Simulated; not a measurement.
Molecular dynamics on a 2×2×2 supercell (32 atoms) of SrGaSiH (P3m1), relaxed with r2SCAN. Forces come from PBEsol in a plane-wave code: constant energy and volume (NVE), velocities drawn at 100 K, steps of 1 fs. Spin polarisation is off, nuclei are classical, and the run is far too short for thermal averages.

```yaml
crystal:
  lattice:
    - [8.3326384725, -1.0e-10, 0.0]
    - [-4.1663192362, 7.2162765978, 0.0]
    - [0.0, 0.0, 9.9571278535]
  atoms:
    - { symbol: Sr, position: [0.0, 0.0, -5.81314e-05] }
    - { symbol: Ga, position: [0.3333333333, 0.1666666667, 0.2750185139] }
    - { symbol: Si, position: [0.1666666667, 0.3333333333, 0.2237656342] }
    - { symbol: H, position: [0.3333333333, 0.1666666667, 0.4497239833] }
    - { symbol: Sr, position: [0.0, 0.0, 0.4999418686] }
    - { symbol: Ga, position: [0.3333333333, 0.1666666667, 0.7750185139] }
    - { symbol: Si, position: [0.1666666667, 0.3333333333, 0.7237656342] }
    - { symbol: H, position: [0.3333333333, 0.1666666667, 0.9497239833] }
    - { symbol: Sr, position: [0.0, 0.5, -5.81314e-05] }
    - { symbol: Ga, position: [0.3333333333, 0.6666666667, 0.2750185139] }
    - { symbol: Si, position: [0.1666666667, 0.8333333333, 0.2237656342] }
    - { symbol: H, position: [0.3333333333, 0.6666666667, 0.4497239833] }
    - { symbol: Sr, position: [0.0, 0.5, 0.4999418686] }
    - { symbol: Ga, position: [0.3333333333, 0.6666666667, 0.7750185139] }
    - { symbol: Si, position: [0.1666666667, 0.8333333333, 0.7237656342] }
    - { symbol: H, position: [0.3333333333, 0.6666666667, 0.9497239833] }
    - { symbol: Sr, position: [0.5, 0.0, -5.81314e-05] }
    - { symbol: Ga, position: [0.8333333333, 0.1666666667, 0.2750185139] }
    - { symbol: Si, position: [0.6666666667, 0.3333333333, 0.2237656342] }
    - { symbol: H, position: [0.8333333333, 0.1666666667, 0.4497239833] }
    - { symbol: Sr, position: [0.5, 0.0, 0.4999418686] }
    - { symbol: Ga, position: [0.8333333333, 0.1666666667, 0.7750185139] }
    - { symbol: Si, position: [0.6666666667, 0.3333333333, 0.7237656342] }
    - { symbol: H, position: [0.8333333333, 0.1666666667, 0.9497239833] }
    - { symbol: Sr, position: [0.5, 0.5, -5.81314e-05] }
    - { symbol: Ga, position: [0.8333333333, 0.6666666667, 0.2750185139] }
    - { symbol: Si, position: [0.6666666667, 0.8333333333, 0.2237656342] }
    - { symbol: H, position: [0.8333333333, 0.6666666667, 0.4497239833] }
    - { symbol: Sr, position: [0.5, 0.5, 0.4999418686] }
    - { symbol: Ga, position: [0.8333333333, 0.6666666667, 0.7750185139] }
    - { symbol: Si, position: [0.6666666667, 0.8333333333, 0.7237656342] }
    - { symbol: H, position: [0.8333333333, 0.6666666667, 0.9497239833] }
kpoints:
  mp_grid: { grid: [3, 3, 2] }
hamiltonian:
  xc: pbesol
scf:
  occupations: { method: fermi_dirac, width: 0.02 }
md:
  ensemble: nve
  temperature: 100
  timestep: 1.0
  n_steps: 30
  initial_velocities: maxwell_boltzmann
  seed: 355
```

Run as `dft run input.yaml --threads 4 --pin off --max-ram 3686MiB --backend cpu --events-out ev --progress --plain --runs-dir out`. It took 3.9 min on 4 threads of Intel(R) Xeon(R) Platinum 8488C (Sapphire Rapids), on a shared host, load about 0.3 per core; peak host memory 2.5 GiB.

```csv
step,t (fs),T (K),free energy F from step 0 (meV/atom),kinetic energy (meV/atom),largest force (eV/Å)
0,0,100,0.0,12.5,0.12
1,1,98,0.3,12.3,0.20
2,2,95,0.6,11.9,0.28
3,3,91,1.1,11.4,0.34
4,4,87,1.6,10.9,0.39
5,5,84,2.0,10.5,0.41
6,6,81,2.4,10.1,0.41
7,7,78,2.8,9.8,0.38
8,8,76,3.0,9.5,0.41
9,9,74,3.2,9.3,0.46
10,10,73,3.4,9.1,0.51
11,11,72,3.5,9.0,0.55
12,12,71,3.7,8.9,0.60
13,13,70,3.8,8.7,0.64
14,14,68,4.0,8.5,0.68
15,15,67,4.2,8.4,0.72
16,16,65,4.4,8.2,0.76
17,17,63,4.6,7.9,0.79
18,18,61,4.9,7.6,0.82
19,19,58,5.2,7.3,0.85
20,20,56,5.6,7.0,0.88
21,21,53,5.9,6.6,0.90
22,22,50,6.3,6.3,0.92
23,23,47,6.6,5.9,0.93
24,24,44,7.0,5.6,0.94
25,25,42,7.3,5.3,0.95
26,26,40,7.5,5.0,0.95
27,27,38,7.8,4.8,0.95
28,28,37,8.0,4.6,0.95
29,29,36,8.1,4.5,0.94
30,30,35,8.2,4.4,0.92
```

The temperature goes from 100 K to 35 K in 30 fs. The atoms start on their lattice sites with kinetic energy alone, so much of it first passes into potential energy. The conserved energy stays within 0.02 meV an atom. By the last step the atoms have moved 0.06 Å in the root mean square, the drift of the whole cell taken out, 0.11 Å at most.

Positions (Å) and forces (eV/Å) at step 30:
```
Sr   0.010  -0.003   0.004    -0.030  -0.111  -0.054
Ga   2.099   1.202   2.750    -0.018   0.549  -0.013
Si  -0.023   2.407   2.218     0.232  -0.090   0.013
H    2.011   1.210   4.486     0.244   0.026   0.088
Sr   0.025   0.002   4.943    -0.114  -0.052   0.094
Ga   2.110   1.219   7.706    -0.492  -0.322  -0.093
Si  -0.011   2.357   7.106     0.023   0.477   0.321
H    2.107   1.237   9.445    -0.120  -0.051   0.108
Sr  -2.050   3.556   0.012    -0.110   0.180  -0.121
Ga  -0.033   4.801   2.751     0.169   0.037  -0.087
Si  -2.035   6.092   2.232    -0.526  -0.755   0.020
H    0.054   4.851   4.494    -0.159  -0.136   0.079
Sr  -2.071   3.631   4.922    -0.076  -0.175   0.209
Ga   0.024   4.856   7.710    -0.267  -0.646  -0.180
Si  -2.128   5.968   7.202     0.430   0.414   0.020
H    0.006   4.763   9.441    -0.038   0.070   0.119
Sr   4.120  -0.008   0.024     0.234   0.032  -0.151
Ga   6.240   1.206   2.737    -0.045  -0.340  -0.060
Si   4.185   2.413   2.209    -0.123   0.140   0.127
H    6.330   1.146   4.470    -0.241   0.118   0.089
Sr   4.168  -0.040   5.023     0.021   0.252  -0.064
Ga   6.219   1.204   7.730     0.167   0.024  -0.134
Si   4.135   2.414   7.207     0.393  -0.106  -0.187
H    6.265   1.160   9.475    -0.064   0.085   0.074
Sr   2.099   3.643   0.024    -0.035  -0.147  -0.097
Ga   4.173   4.842   2.755    -0.115   0.007  -0.402
Si   2.014   5.984   2.175     0.526   0.273   0.095
H    4.081   4.825   4.473     0.210   0.004   0.118
Sr   2.072   3.607   4.975    -0.014  -0.034   0.016
Ga   4.152   4.792   7.714     0.050  -0.072   0.163
Si   2.109   6.014   7.259    -0.118   0.118  -0.201
H    4.193   4.699   9.471     0.006   0.234   0.090
```
